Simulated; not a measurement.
Space group R-3m:H (No. 166). a = 4.023 Å, b = 4.023 Å, c = 20.738 Å, α = 90.00°, β = 90.00°, γ = 120.00°
```
atom site symmetry x y z
  Ba    6c        3m  0.3333  0.6667  0.9058
   H    3a       -3m  0.0000  0.0000  0.0000
   N    3b       -3m  0.6667  0.3333  0.8333
```

Equation of state of this Ba₂HN structure (not necessarily the ground state), with shape and atoms relaxed at each volume where symmetry leaves them free. Method: DFT PBE, scalar-relativistic, plane waves, PAW.

Cutoff 420 eV; k points 9×9×9 on the computed 4-atom cell (Γ-centred); Gaussian smearing, width 0.02 eV; no spin polarisation.

```tsv
V (Å³/atom)	E − E(largest V) (meV/atom)	P (GPa)	gap on mesh (eV)
21.311	23.95	5.46	0.85
22.038	3.13	3.78	0.96
22.764	-10.65	2.33	1.05
23.491	-18.36	1.09	1.13
24.218	-20.85	0.03	1.20
24.944	-18.84	-0.89	1.26
25.671	-12.96	-1.69	1.31
26.639	0.00	-2.57	1.37
```

Fit a third-order Birch–Murnaghan equation to E(V).

V0 = 24.24 Å³/atom, B0 = 33 GPa, B0' = 4.0.

Spin-orbit coupling is left out, which matters for the bands of heavy elements.

Cost: 8 runs of about 5.2 core-minutes in all, on Arm Neoverse V2 (shared hosts).